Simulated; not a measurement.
**TiH2: properties at the relaxed cell**

The task here is to estimate one member of a computed series from the others.

Method: DFT PBE, scalar-relativistic, plane waves, PAW.

1 further run of the same task is left out (set aside as unsound or not needed).

**The starting structure**

The structure is tetragonal, space group I4/mmm (No. 139). Conventional cell: a = 3.202 Å, b = 3.202 Å, c = 4.208 Å, α = 90.00°, β = 90.00°, γ = 90.00°. Ti (site symmetry 4/mmm) has 8 H at 1.92 Å as nearest neighbours. H (site symmetry -4m2) has 4 Ti at 1.92 Å as nearest neighbours.

Coordinates:

```cif
data_structure
_symmetry_space_group_name_H-M 'P 1'
_symmetry_Int_Tables_number 1
_cell_length_a 3.0907
_cell_length_b 3.0907
_cell_length_c 3.0907
_cell_angle_alpha 117.611
_cell_angle_beta 117.611
_cell_angle_gamma 94.190
_cell_volume 21.57
loop_
_atom_site_label
_atom_site_type_symbol
_atom_site_fract_x
_atom_site_fract_y
_atom_site_fract_z
_atom_site_occupancy
Ti1 Ti 0.00000 0.00000 0.00000 1
H1 H 0.75000 0.25000 0.50000 1
H2 H 0.25000 0.75000 0.50000 1
```

This cell was relaxed beforehand with the same method: volume 7.19 Å³/atom, gap on the mesh none (metal).

The first run:

input.yaml reads:

```yaml
crystal:
  lattice:
    - [-1.6008293311, 1.6008293311, 2.1041402347]
    - [1.6008293311, -1.6008293311, 2.1041402347]
    - [1.6008293311, 1.6008293311, -2.1041402347]
  atoms:
    - { symbol: Ti, position: [0.0, 0.0, 0.0] }
    - { symbol: H, position: [0.75, 0.25, 0.5] }
    - { symbol: H, position: [0.25, 0.75, 0.5] }
basis:
  ecutwfc: 420
kpoints:
  mp_grid: { grid: [18, 18, 18] }
  band_path:
    path:
      - [[0.0, 0.0, 0.0], [0.0, 0.0, 0.5], [0.25, 0.25, 0.25], [0.0, 0.5, 0.0], [0.0, 0.0, 0.0], [0.5, 0.5, -0.5], [0.39470406, 0.60529594, -0.39470406]]
      - [[-0.39470406, 0.39470406, 0.39470406], [0.0, 0.0, 0.0]]
      - [[0.0, 0.0, 0.5], [-0.28940812, 0.28940812, 0.5]]
      - [[0.5, 0.5, -0.28940812], [0.5, 0.5, -0.5]]
    npoints: 14
hamiltonian:
  xc: pbe
scf:
  occupations: { method: gaussian, width: 0.1 }
  n_extra_bands: 7
output:
  forces: true
  stress: true
  eigenvalues: true
  populations: true
  dos: { projected: true, de: 0.02, nscf_kmesh: { grid: [27, 27, 27] } }
  bader: true
  write_density: true
  write_potential: true
  elf: true
  volumetric_format: npy
```

Launch:

```console
$ dft run input.yaml --threads 1 --pin off --max-ram 2560MiB --backend cpu --events-out ev --progress --plain --runs-dir out
```

Among the steps run: Electronic structure at the relaxed geometry; The cell as listed, for comparison; Point at V/V0 = 0.97; Point at V/V0 = 1.03; Point at V/V0 = 0.94; The cell scaled to 1.06 of its volume; Volume × 0.91; Point at V/V0 = 1.10; The cell scaled to 0.88 of its volume.

One table of the session follows, with a row left open; its other results are not shown here.

It belongs to the step «Fit of the equation of state». 

```
volume (Å³/atom)  energy above the lowest point (meV/atom)  pressure (GPa)
           6.327                                      54.6           22.59
           6.543                                      29.0           15.65
           6.758                                      12.2            9.65
           6.974                                       2.8            4.48
           7.190                                       0.0            0.00
           7.405                                       2.8           -3.90
           7.621                                         ?               ?
           7.909                                      27.1          -10.99
```

**Question.** Estimate the row for volume (Å³/atom) = 7.621.

Worked estimate for «energy above the lowest point (meV/atom)». A straight line through the neighbours (7.405, 2.8) and (7.909, 27.1) gives 2.8 + (27.1 − 2.8) × (7.621 − 7.405) / (7.909 − 7.405) = 13.2; a parabola fitted to 3 rows on both sides gives 10.2.

**Answer.** energy above the lowest point (meV/atom): 10.4; pressure (GPa): -7.23. In «energy above the lowest point (meV/atom)» the line misses by +2.8 and the parabola by -0.2.

Wall time of the runs with 3 atoms in the input, where recorded: PBE single point (2 runs), 4.4 to 22 s each; PBE fixed-volume relaxation (7 runs), 13 to 17 s each; PBE cell relaxation, 21 s. They ran on one thread of Intel Xeon 6975P-C (Granite Rapids). Each time covers all that its run computed. The hosts were shared, and the program was a development build.
